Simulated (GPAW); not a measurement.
# Hf (P6_3/mmc) in GPAW: notebook, part 2 of 2

GPAW 26.7.0. Earlier steps stand in the parts before.

### Step 5. Equation of state, PBE+U

run.py reads:

```python
from ase.eos import EquationOfState
from ase.io import Trajectory, read
from ase.units import GPa
from gpaw import GPAW, PW

atoms = read('POSCAR')

traj = Trajectory('eos.traj', 'w')
volumes, energies = [], []
for x in [0.94, 0.96, 0.98, 1.0, 1.02, 1.04, 1.06]:
    a = atoms.copy()
    a.set_cell(atoms.cell * x**(1 / 3), scale_atoms=True)
    calc = GPAW(mode=PW(600),
                xc='PBE',
                kpts={'size': (7, 7, 4), 'gamma': True},
                occupations={'name': 'fermi-dirac', 'width': 0.05},
                setups={'Hf': ':d,4.5'},
                nbands=24,
                convergence={'density': 1e-05, 'energy': 1e-05},
                maxiter=150,
                txt=f'eos-{x:.2f}.txt')
    a.calc = calc
    energies.append(a.get_potential_energy(force_consistent=True))
    volumes.append(a.get_volume())
    p = -a.get_stress()[:3].mean() / GPa
    calc.write(f'eos-{x:.2f}.gpw')
    traj.write(a)
    print(f'{x:.2f} {volumes[-1]:10.4f} A^3 {energies[-1]:14.6f} eV {p:9.3f} GPa', flush=True)

v0, e0, B = EquationOfState(volumes, energies, eos='birchmurnaghan').fit()
print(f'V0 = {v0:.4f} A^3, E0 = {e0:.6f} eV, B0 = {B / GPa:.2f} GPa')
```

POSCAR reads:

```
Hf
1.0
    3.1967000000      0.0000000000      0.0000000000
   -1.5983500000      2.7684234083      0.0000000000
    0.0000000000      0.0000000000      5.0578000000
Hf
2
Direct
    0.6666666667      0.3333333333      0.7500000000
    0.3333333333      0.6666666667      0.2500000000
```

The run is started by

```console
> OMP_NUM_THREADS=1 python run.py
```

Results (log left out):

```yaml
Equilibrium_volume: "25.83 Å³/atom (rough: see the caveat)"
Bulk_modulus_at_fixed_shape_and_positions: 101 GPa (rough)
```

Energy against volume, from the lowest point:
| volume (Å³/atom) | energy (meV/atom) |
| --- | --- |
| 21.037 | 310.41 |
| 21.485 | 235.81 |
| 21.933 | 171.30 |
| 22.380 | 116.09 |
| 22.828 | 69.56 |
| 23.276 | 31.06 |
| 23.723 | 0.00 |

Caveat: the minimum lies near or beyond the end of the volumes run; the cell was scaled at fixed shape and fractional positions, which overstates the stiffness of a crystal with free parameters, most of all of layers and chains; the U is typed as a test and isn't derived for this compound. The run has no spin-orbit coupling, so splittings on Hf are missing.

### Step 6. Band structure, SCAN, spin-orbit coupling, no magnetisation

run.py reads:

```python
import numpy as np
from ase.dft.bandgap import bandgap
from ase.io import read, write
from ase.units import GPa
from gpaw import GPAW, PW
from gpaw.spinorbit import soc_eigenstates

atoms = read('Hf.cif')

calc = GPAW(mode=PW(600),
            xc='MGGA_X_SCAN+MGGA_C_SCAN',
            kpts={'size': (7, 7, 4), 'gamma': True},
            occupations={'name': 'fermi-dirac', 'width': 0.05},
            nbands=24,
            convergence={'density': 1e-05, 'energy': 1e-05},
            maxiter=150,
            txt='gpaw.txt')
atoms.calc = calc
energy = atoms.get_potential_energy()
forces = atoms.get_forces()
stress = atoms.get_stress()
calc.write('gs.gpw')
write('result.traj', atoms)
print(f'Energy: {energy:.6f} eV')
print('Forces (eV/A):')
print(forces.round(4))
print('Stress (GPa):', (stress / GPa).round(3))
print('Fermi level:', round(calc.get_fermi_level(), 4), 'eV')
print(f'Gap: {bandgap(calc)[0]:.4f} eV, direct: {bandgap(calc, direct=True)[0]:.4f} eV')

path = atoms.cell.bandpath('GMKGALHA,LM,KH', npoints=80, eps=1e-4)
bs_calc = calc.fixed_density(kpts=path, symmetry='off', nbands=36,
                             convergence={'bands': 'CBM+6.0', 'eigenstates': 1e-6}, txt='bands.txt')
bs = bs_calc.band_structure()
bs.write('bs.json')
print(f'Gap on the path: {bandgap(bs_calc)[0]:.4f} eV')

soc = soc_eigenstates(bs_calc, theta=54.7, phi=45, ignore_xc_potential=True)
np.savetxt('soc_bands.dat', soc.eigenvalues(), fmt='%.4f')
mesh = soc_eigenstates('gs.gpw', theta=54.7, phi=45, ignore_xc_potential=True)
np.savetxt('soc_mesh.dat', mesh.eigenvalues(), fmt='%.4f')
print('Fermi level with spin-orbit coupling:', round(mesh.fermi_level, 4), 'eV')
```

Hf.cif reads:

```cif
data_Hf
_cell_length_a 3.19670000
_cell_length_b 3.19670000
_cell_length_c 5.05780000
_cell_angle_alpha 90.00000000
_cell_angle_beta 90.00000000
_cell_angle_gamma 120.00000000
_space_group_name_H-M_alt 'P6_3/mmc'
_space_group_name_Hall '-P 6c 2c'
_space_group_IT_number 194
loop_
_space_group_symop_operation_xyz
'x,y,z'
'-x,-y,-z'
'x-y,x,z+1/2'
'-x+y,-x,-z+1/2'
'-y,x-y,z'
'y,-x+y,-z'
'-x,-y,z+1/2'
'x,y,-z+1/2'
'-x+y,-x,z'
'x-y,x,-z'
'y,-x+y,z+1/2'
'-y,x-y,-z+1/2'
'-y,-x,-z+1/2'
'y,x,z+1/2'
'-x,-x+y,-z'
'x,x-y,z'
'-x+y,y,-z+1/2'
'x-y,-y,z+1/2'
'y,x,-z'
'-y,-x,z'
'x,x-y,-z+1/2'
'-x,-x+y,z+1/2'
'x-y,-y,-z'
'-x+y,y,z'
loop_
_atom_site_label
_atom_site_type_symbol
_atom_site_symmetry_multiplicity
_atom_site_Wyckoff_symbol
_atom_site_fract_x
_atom_site_fract_y
_atom_site_fract_z
_atom_site_occupancy
Hf1 Hf 2 c 0.6666666667 0.3333333333 0.7500000000 1
```

Potentials or basis: GPAW PAW data sets (gpaw-data 1.2.1), pw.

The run is started by

```console
> OMP_NUM_THREADS=1 python run.py
```

Results (log left out):

| Item | Value |
| --- | --- |
| Free energy | -80.9461 eV |
| Pressure | -3.3 GPa |
| Band gap along the path | none (metal or under the smearing width) |

Stress tensor (GPa, compression positive):
```
-3.62  0.00  0.00
 0.00 -3.62  0.00
 0.00  0.00 -2.56
```

Levels at the corners of the path, in eV from the Fermi level:
| point | band 21 | band 22 | band 23 | band 24 | band 25 | band 26 | band 27 | band 28 |
| --- | --- | --- | --- | --- | --- | --- | --- | --- |
| Γ | 0.63 | 0.63 | 0.98 | 0.98 | 1.36 | 1.36 | 1.38 | 1.38 |
| M | -2.36 | -2.36 | -0.89 | -0.89 | 0.73 | 0.74 | 0.84 | 0.84 |
| K | -1.76 | -1.76 | -1.56 | -1.56 | 0.30 | 0.30 | 0.40 | 0.40 |
| Γ | 0.63 | 0.63 | 0.98 | 0.98 | 1.36 | 1.36 | 1.38 | 1.38 |
| A | 0.05 | 0.05 | 0.06 | 0.06 | 0.91 | 0.91 | 0.91 | 0.91 |
| L | -1.10 | -1.10 | -1.10 | -1.10 | 1.13 | 1.13 | 1.13 | 1.13 |
| H | -1.75 | -1.75 | -1.38 | -1.38 | -0.51 | -0.51 | -0.11 | -0.11 |
| A | 0.05 | 0.05 | 0.06 | 0.06 | 0.91 | 0.91 | 0.91 | 0.91 |
| L | -1.10 | -1.10 | -1.10 | -1.10 | 1.13 | 1.13 | 1.13 | 1.13 |
| M | -2.36 | -2.36 | -0.89 | -0.89 | 0.73 | 0.74 | 0.84 | 0.84 |
| K | -1.76 | -1.76 | -1.56 | -1.56 | 0.30 | 0.30 | 0.40 | 0.40 |
| H | -1.75 | -1.75 | -1.38 | -1.38 | -0.51 | -0.51 | -0.11 | -0.11 |

Caveat: spin-orbit coupling was added after a scalar SCF, so levels and gaps hold it while energy, forces, pressure and moments don't; this program's spin-orbit splittings come out too wide for heavy elements; the PAW data sets were made with another functional, which shifts forces and pressure a little.

### Step 7. Overview

```csv
task,level,potentials or basis,spin,U,band path,band points,spin axis theta (degrees),spin axis phi (degrees),pressure (GPa)
band structure,PBEint,"PAW data sets generated in the run's folder for this functional, pw","SOC, no magnetisation",-,"GMKGALHA,LM,KH",100,0,0,-1.5
equation of state,vdW-DF2,"GPAW PAW data sets (gpaw-data 1.2.1), pw",off,-,-,-,-,-,-
band structure,TASK,"GPAW PAW data sets (gpaw-data 1.2.1), pw","SOC, no magnetisation",-,"GMKGALHA,LM,KH",60,54.7,45,5.1
equation of state,PBE+U,"GPAW PAW data sets (gpaw-data 1.2.1), pw",off,Hf d U = 4.5 eV,-,-,-,-,-
band structure,SCAN,"GPAW PAW data sets (gpaw-data 1.2.1), pw","SOC, no magnetisation",-,"GMKGALHA,LM,KH",80,54.7,45,-3.3
```

Alike in all rows: cell as given; k mesh 7 × 7 × 4; cutoff (eV) 600; smearing fermi-dirac 0.05 eV.

Caveats: spin-orbit coupling was added after a scalar SCF, so levels and gaps hold it while energy, forces, pressure and moments don't (some runs); this program's spin-orbit splittings come out too wide for heavy elements (some runs); the PAW data sets were made with another functional, which shifts forces and pressure a little (some runs); the minimum lies near or beyond the end of the volumes run (some runs); the cell was scaled at fixed shape and fractional positions, which overstates the stiffness of a crystal with free parameters, most of all of layers and chains (some runs); the U is typed as a test and isn't derived for this compound (some runs).

Absolute energies hang on the potentials; compare differences alone.
